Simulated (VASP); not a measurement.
# Sr (Im-3m) in VASP: reference runs, part 3 of 3

VASP 6.6.1. The steps go on from the part before.

### 4 Equation of state, PBE, 54.29 Å³/atom (volume scaled by 0.94)

INCAR

```
SYSTEM = Sr
PREC     = Accurate       ! precision mode
ENCUT    = 520            ! plane-wave cutoff, eV
EDIFF    = 1E-7           ! SCF threshold, eV
ISMEAR   = -1             ! smearing method
SIGMA    = 0.05           ! smearing width, eV
LREAL    = .False.        ! projectors in reciprocal space
LASPH    = .True.         ! aspherical terms in the spheres
NELM     = 60             ! most SCF steps
ALGO     = Normal         ! electronic algorithm
ISIF     = 2              ! what is computed and relaxed
LWAVE    = .False.        ! write WAVECAR
LCHARG   = .False.        ! write CHGCAR
GGA      = PE             ! functional
NBANDS   = 11             ! bands
```

KPOINTS

```
regular mesh
0
Gamma
  8 8 8
  0 0 0
```

POSCAR

```
Sr
1.0
   -2.3852921747      2.3852921747      2.3852921747
    2.3852921747     -2.3852921747      2.3852921747
    2.3852921747      2.3852921747     -2.3852921747
Sr
1
Direct
    0.0000000000      0.0000000000      0.0000000000
```

Potentials or basis: VASP PAW PBE potentials, release 64 (Sr_sv).

The run is started by

```
> cat potpaw_PBE.64/Sr_sv/POTCAR > POTCAR
> mpirun -np 1 vasp_std > vasp.out
```

OUTCAR:

```text
SYSTEM = Sr
   PREC = Accurate
   ENCUT = 520
   EDIFF = 1E-7
   ISMEAR = -1
   LREAL = .False.
   LASPH = .True.
   NELM = 60
   ISIF = 2
   GGA = PE

 ion  position               nearest neighbor table
   1  0.000  0.000  0.000-

  LATTYP: Found a body centered cubic cell.
 ALAT       =     4.7705843494

  Lattice vectors:

 A1 = (  -2.3852921747,   2.3852921747,   2.3852921747)
 A2 = (   2.3852921747,  -2.3852921747,   2.3852921747)
 A3 = (   2.3852921747,   2.3852921747,  -2.3852921747)

Analysis of symmetry for initial positions (statically):
=====================================================================
 Subroutine PRICEL returns:
 Original cell was already a primitive cell.

 Routine SETGRP: Setting up the symmetry group for a
 body centered cubic supercell.

 Subroutine GETGRP returns: Found 48 space group operations
 (whereof 48 operations were pure point group operations)
 out of a pool of 48 trial point group operations.

The static configuration has the point symmetry O_h .

Analysis of symmetry for dynamics (positions and initial velocities):
=====================================================================
 Subroutine PRICEL returns:
 Original cell was already a primitive cell.

 Routine SETGRP: Setting up the symmetry group for a
 body centered cubic supercell.

 Subroutine GETGRP returns: Found 48 space group operations
 (whereof 48 operations were pure point group operations)
 out of a pool of 48 trial point group operations.

The dynamic configuration has the point symmetry O_h .

 Subroutine INISYM returns: Found 48 space group operations
 (whereof 48 operations are pure point group operations),
 and found     1 'primitive' translations

----------------------------------------------------------------------------------------

                                     Primitive cell

[... 115 lines left out ...]
  Thomas-Fermi vector in A             =   2.057993
   LORBIT       =      0    0 simple, 1 ext, 2 COOP (PROOUT), +10 PAW based schemes
   GGA     = PE    functional components
   LHFCALC =     F    Hartree Fock is set to
   AEXX    =    0.0000 exact exchange contribution
   IVDW    =     0    specifies the selected vdW correction
   LEPSILON=     F    determine dielectric tensor
   LRPA    =     F    only Hartree local field effects (RPA)
 non-spin polarized calculation
  energy-cutoff  :      520.00
  volume of cell :       54.29
 maximum number of plane-waves:      1484
   NGX = 15   NGY = 15   NGZ = 15

 number of electron      10.0000000 magnetization

 Free energy of the ion-electron system (eV)
  ---------------------------------------------------
  ext. energy  EPLUGINS =         0.00000000
  ---------------------------------------------------
  free energy    TOTEN  =        -1.63783409 eV

  energy without entropy =       -1.63033788  energy(sigma->0) =       -1.63408598

 E-fermi :   1.6066     XC(G=0):  -7.3872

 val. band max:        1.5808544927   @ k =   0.5000   0.5000   0.3750
 cond. band min:       1.6478407043   @ k =   0.5000   0.5000   0.2500
 fundamental gap:      0.0669862116
 Fermi energy:         1.6066175613

 k-point     1 :       0.0000    0.0000    0.0000
  band No.  band energies     occupation
      1     -34.9574      2.00000
      2     -16.8413      2.00000
      3     -16.8413      2.00000
      4     -16.8413      2.00000
      5      -2.0306      2.00000
      6       4.0210      0.00000
      7       4.0210      0.00000
      8       4.0210      0.00000
      9       5.3586      0.00000
     10       5.3586      0.00000
     11       9.7522      0.00000
[... 379 lines left out ...]
 k-point    29 :       0.5000    0.5000    0.5000
  band No.  band energies     occupation
      1     -34.9287      2.00000
      2     -16.9894      2.00000
      3     -16.9894      2.00000
      4     -16.9894      2.00000
      5       1.4774      1.85975
      6       1.4774      1.85975
      7       5.3000      0.00000
      8       5.3000      0.00000
      9       5.3000      0.00000
     10       6.6876      0.00000
     11       6.6876      0.00000

------------------------ aborting loop because EDIFF is reached ----------------------------------------

  FORCE on cell =-STRESS in cart. coord.  units (eV):
  Direction    XX          YY          ZZ          XY          YZ          ZX
  --------------------------------------------------------------------------------------
  -------------------------------------------------------------------------------------
  Total       -0.0193058     -0.0193058     -0.0193058      0.0000000      0.0000000     -0.0000000
  in kB       -0.5697886     -0.5697886     -0.5697886      0.0000000      0.0000000     -0.0000000
  external PRESSURE =      -0.5697886 kB  Pullay stress =       0.0000000 kB

 VOLUME and BASIS-vectors are now :
 -----------------------------------------------------------------------------
  energy-cutoff  :      520.00
  volume of cell :       54.29
      direct lattice vectors                 reciprocal lattice vectors
    -2.385292175  2.385292175  2.385292175     0.000000000  0.209617927  0.209617927
     2.385292175 -2.385292175  2.385292175     0.209617927  0.000000000  0.209617927
     2.385292175  2.385292175 -2.385292175     0.209617927  0.209617927  0.000000000

 POSITION                                       TOTAL-FORCE (eV/Angst)
 -----------------------------------------------------------------------------------
      0.00000      0.00000      0.00000        -0.000000      0.000000      0.000000
 -----------------------------------------------------------------------------------
    total drift:                                0.000000      0.000000     -0.000000

  FREE ENERGIE OF THE ION-ELECTRON SYSTEM (eV)
  ---------------------------------------------------
  free  energy   TOTEN  =        -1.6378340869 eV

  energy  without entropy=       -1.6303378776  energy(sigma->0) =       -1.63408598
```

OSZICAR:

```text
N       E                     dE             d eps       ncg     rms          rms(c)
DAV:   1     0.334546763702E+02    0.33455E+02   -0.46612E+03   638   0.780E+02
DAV:   2    -0.100737970241E+00   -0.33555E+02   -0.32936E+02   722   0.148E+02
DAV:   3    -0.156895810665E+01   -0.14682E+01   -0.14391E+01   960   0.229E+01
DAV:   4    -0.163321943212E+01   -0.64261E-01   -0.64097E-01   831   0.415E+00
DAV:   5    -0.163462864606E+01   -0.14092E-02   -0.14092E-02   932   0.496E-01    0.108E+01
DAV:   6    -0.163618469915E+01   -0.15561E-02   -0.66518E-03   768   0.916E-01    0.611E+00
DAV:   7    -0.163771734879E+01   -0.15326E-02   -0.11631E-02   701   0.120E+00    0.284E-01
DAV:   8    -0.163779667982E+01   -0.79331E-04   -0.13836E-03   984   0.213E-01    0.667E-02
DAV:   9    -0.163781744877E+01   -0.20769E-04   -0.10703E-05   781   0.325E-02    0.308E-02
DAV:  10    -0.163783479404E+01   -0.17345E-04   -0.67654E-06   771   0.196E-02    0.567E-03
DAV:  11    -0.163783402571E+01    0.76833E-06   -0.51899E-07   787   0.535E-03    0.274E-03
DAV:  12    -0.163783408690E+01   -0.61186E-07   -0.88877E-08   520   0.226E-03
   1 F= -.16378341E+01 E0= -.16340860E+01  d E =-.749621E-02
```

stdout:

```text
POSCAR found type information on POSCAR Sr
 POSCAR found :  1 types and       1 ions
 scaLAPACK will be used
 LDA part: xc-table for (Slater+PW92), standard interpolation
 POSCAR, INCAR and KPOINTS ok, starting setup
 FFT: planning ... GRIDC
 FFT: planning ... GRID_SOFT
 FFT: planning ... GRID
 WAVECAR not read
 entering main loop
```

Run time: 15 s. Hardware: 1 thread of Intel Xeon Platinum 8488C (Sapphire Rapids), shared host; peak memory 0.17 GiB.

What came out:

```yaml
Free_energy: -1.6378 eV
Pressure: -0.1 GPa
Band_gap_on_the_k_mesh: none (metal or under the smearing width)
```

### 5 Equation of state, PBE, 55.44 Å³/atom (volume scaled by 0.96)

INCAR

```
PREC = Accurate
ENCUT = 520
EDIFF = 1E-7
ISMEAR = -1
SIGMA = 0.05
LREAL = F
LASPH = T
NELM = 60
ALGO = Normal
ISIF = 2
LWAVE = F
LCHARG = F
GGA = PE
NBANDS = 11
```

KPOINTS

```
Automatic mesh
0
Gamma
  8 8 8
```

POSCAR

```
Sr
1.0
   -2.4020905604      2.4020905604      2.4020905604
    2.4020905604     -2.4020905604      2.4020905604
    2.4020905604      2.4020905604     -2.4020905604
Sr
1
Direct
    0.0000000000      0.0000000000      0.0000000000
```

The run is started by

```
> cat potpaw_PBE.64/Sr_sv/POTCAR > POTCAR
> mpirun -np 1 vasp_std > vasp.out
```

Wall time 16 s (1 thread of Intel Xeon Platinum 8488C (Sapphire Rapids), shared host); peak memory 0.17 GiB.

It converged, with:

- Free energy: -1.6366 eV
- Pressure: -0.3 GPa
- Band gap on the k mesh: none (metal or under the smearing width)

### 6 Equation of state, PBE, 56.60 Å³/atom (volume scaled by 0.98)

INCAR

```
SYSTEM = Sr
PREC = Accurate ; ENCUT = 520
EDIFF = 1E-7 ; ISMEAR = -1
SIGMA = 0.05 ; LREAL = .False.
LASPH = .True. ; NELM = 100
ALGO = Normal ; ISIF = 2
LWAVE = .False. ; LCHARG = .False.
GGA = PE ; NBANDS = 11
```

KPOINTS

```
Automatic mesh
0
Gamma
  8 8 8
  0 0 0
```

POSCAR

```
Sr
1.0
   -2.4186572257      2.4186572257      2.4186572257
    2.4186572257     -2.4186572257      2.4186572257
    2.4186572257      2.4186572257     -2.4186572257
Sr
1
Direct
    0.0000000000      0.0000000000      0.0000000000
```

Potentials or basis: VASP PAW PBE potentials, release 64 (Sr_sv).

The run is started by

```
> cat potpaw_PBE.64/Sr_sv/POTCAR > POTCAR
> mpirun -np 1 vasp_std > vasp.out
```

Wall time 12 s (1 thread of Intel Xeon Platinum 8488C (Sapphire Rapids), shared host); peak memory 0.17 GiB.

The run converged. Its results:

```
Free energy            : -1.6337 eV
Pressure               : -0.5 GPa
Band gap on the k mesh : none (metal or under the smearing width)
```

### 7 Equation of state, PBE, 58.91 Å³/atom (volume scaled by 1.02)

INCAR

```
ALGO = Normal
EDIFF = 1E-7
ENCUT = 520
GGA = PE
ISIF = 2
ISMEAR = -1
LASPH = True
LCHARG = False
LREAL = False
LWAVE = False
NBANDS = 11
NELM = 80
PREC = Accurate
SIGMA = 0.05
```

KPOINTS

```
k-points
0
Gamma
  8 8 8
```

POSCAR

```
Sr
1.0
   -2.4511262978      2.4511262978      2.4511262978
    2.4511262978     -2.4511262978      2.4511262978
    2.4511262978      2.4511262978     -2.4511262978
Sr
1
Direct
    0.0000000000      0.0000000000      0.0000000000
```

The run is started by

```
> cat potpaw_PBE.64/Sr_sv/POTCAR > POTCAR
> mpirun -np 1 vasp_std > vasp.out
```

It took 15 s on 1 thread of Intel Xeon Platinum 8488C (Sapphire Rapids), shared host; peak memory 0.17 GiB.

Results (log left out):

```yaml
Free_energy: -1.6238 eV
Pressure: -0.9 GPa
Band_gap_on_the_k_mesh: none (metal or under the smearing width)
```

### 8 Equation of state, PBE, 60.06 Å³/atom (volume scaled by 1.04)

INCAR

```
PREC = Accurate ; ENCUT = 520
EDIFF = 1E-7 ; ISMEAR = -1
SIGMA = 0.05 ; LREAL = False
LASPH = True ; NELM = 100
ALGO = Normal ; ISIF = 2
LWAVE = False ; LCHARG = False
GGA = PE ; NBANDS = 11
```

KPOINTS

```
Automatic mesh
0
Gamma
  8 8 8
```

POSCAR

```
Sr
1.0
   -2.4670431483      2.4670431483      2.4670431483
    2.4670431483     -2.4670431483      2.4670431483
    2.4670431483      2.4670431483     -2.4670431483
Sr
1
Direct
    0.0000000000      0.0000000000      0.0000000000
```

The run is started by

```
> cat potpaw_PBE.64/Sr_sv/POTCAR > POTCAR
> mpirun -np 1 vasp_std > vasp.out
```

It took 16 s on 1 thread of Intel Xeon Platinum 8488C (Sapphire Rapids), shared host; peak memory 0.17 GiB.

Results (log left out):

| Property | Result |
| --- | --- |
| Free energy | -1.6170 eV |
| Pressure | -1.0 GPa |
| Band gap on the k mesh | none (metal or under the smearing width) |

### 9 Equation of state, PBE, 61.22 Å³/atom (volume scaled by 1.06)

INCAR

```
SYSTEM = Sr
PREC = Accurate ; ENCUT = 520
EDIFF = 1E-7 ; ISMEAR = -1
SIGMA = 0.05 ; LREAL = .FALSE.
LASPH = .TRUE. ; NELM = 60
ALGO = Normal ; ISIF = 2
LWAVE = .FALSE. ; LCHARG = .FALSE.
GGA = PE ; NBANDS = 11
```

KPOINTS

```
regular mesh
0
G
  8 8 8
  0 0 0
```

POSCAR

```
Sr
1.0
   -2.4827572226      2.4827572226      2.4827572226
    2.4827572226     -2.4827572226      2.4827572226
    2.4827572226      2.4827572226     -2.4827572226
Sr
1
Direct
    0.0000000000      0.0000000000      0.0000000000
```

Potentials or basis: VASP PAW PBE potentials, release 64 (Sr_sv).

The run is started by

```
> cat potpaw_PBE.64/Sr_sv/POTCAR > POTCAR
> mpirun -np 1 vasp_std > vasp.out
```

Wall time 20 s (1 thread of Intel Xeon Platinum 8488C (Sapphire Rapids), shared host); peak memory 0.17 GiB.

Results (log left out):

```
Free energy            : -1.6092 eV
Pressure               : -1.2 GPa
Band gap on the k mesh : none (metal or under the smearing width)
```

### 10 Equation of state, PBE

Potentials or basis: VASP PAW PBE potentials, release 64 (Sr_sv).

No new run: the results of the series are fitted here.

Results:

| Property | Result |
| --- | --- |
| Equilibrium volume | 54.06 Å³/atom (rough: see the caveat) |
| Bulk modulus | 12.0 GPa (rough) |

Energy against volume, from the lowest point:
| volume (Å³/atom) | energy (meV/atom) |
| --- | --- |
| 54.286 | 0.00 |
| 55.441 | 1.23 |
| 56.596 | 4.10 |
| 57.751 | 8.41 |
| 58.906 | 14.03 |
| 60.061 | 20.80 |
| 61.216 | 28.62 |

Caveat: the minimum lies near or beyond the end of the volumes run.

### 11 Summary

```tsv
task	cell	gap on the mesh (eV)	pressure (GPa)
single point	as given	none	-0.7
single point	cell strained at random at fixed volume	none	-0.7
equation of state	as given	-	-
```

Alike in all rows: level PBE; potentials or basis VASP PAW PBE potentials, release 64 (Sr_sv); no spin polarisation; k mesh 8 × 8 × 8; cutoff (eV) 520; smearing fermi-dirac 0.05 eV.

Caveats: the minimum lies near or beyond the end of the volumes run (some runs).

Total energies depend on the potentials used, so only differences within one code and one set of settings carry meaning.
